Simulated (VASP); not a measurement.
The system is NbRh.

```
CELL_PARAMETERS angstrom
4.51000 0.00000 0.00000
0.00000 2.81300 0.00000
0.00000 0.00000 4.80800
ATOMIC_POSITIONS crystal
Rh 0.75000 0.50000 0.32800
Rh 0.25000 0.50000 0.67200
Nb 0.75000 0.00000 0.81800
Nb 0.25000 0.00000 0.18200
```

```yaml
Program: VASP 6.6.1
Task: relaxation of cell and atoms
Functional: PBE
Potentials_or_basis: VASP PAW PBE potentials, release 64 (Rh_pv, Nb_pv)
Cutoff: 600 eV
k_mesh: 5 × 7 × 5
Occupations: fermi-dirac, width 0.05 eV
Spin: no spin polarisation
```

At the start: pressure 12.6 GPa; volume 15.25 Å³/atom.

Task: Where does the relaxation end?

Result: Over 11 steps the energy falls by 52.0 meV/atom and the volume is 16.09 Å³/atom (+5.5 %); space group Pmma (No. 51, to 0.05 Å).

Step by step:
```
step  energy change (eV)  largest force (eV/Å)  pressure (GPa)  volume (Å³)
   1              0.0000                0.6895           12.59        61.00
   2              0.3680                0.4347          -19.65        72.19
   3             -0.1474                0.4883           -1.51        64.63
   4             -0.1476                0.4945           -1.02        64.49
   5             -0.1822                0.2871           -0.14        64.28
   6             -0.1886                0.1985            0.51        64.16
   7             -0.2029                0.1246           -0.65        64.53
   8             -0.2054                0.0766           -1.37        64.77
   9             -0.1998                0.0636            2.75        63.64
  10             -0.2077                0.0305            0.04        64.37
  11             -0.2080                0.0100            0.05        64.37
```

Final structure:
```
Rh Nb
1.0
     4.60088    0.00000    0.00000
     0.00000    2.84482    0.00000
     0.00000    0.00000    4.91828
Rh Nb
2 2
Cartesian
  3.4507 1.4224 1.5361
  1.1502 1.4224 3.3822
  3.4507 0.0000 3.9489
  1.1502 0.0000 0.9693
```

Cost: the PBE cell relaxation behind this (4 atoms in its input) took 9.2 min of wall time on one MPI rank of AMD EPYC 9R45 (Zen 5). The command was `mpirun -np 1 vasp_std > vasp.out`. The host was shared with other jobs.
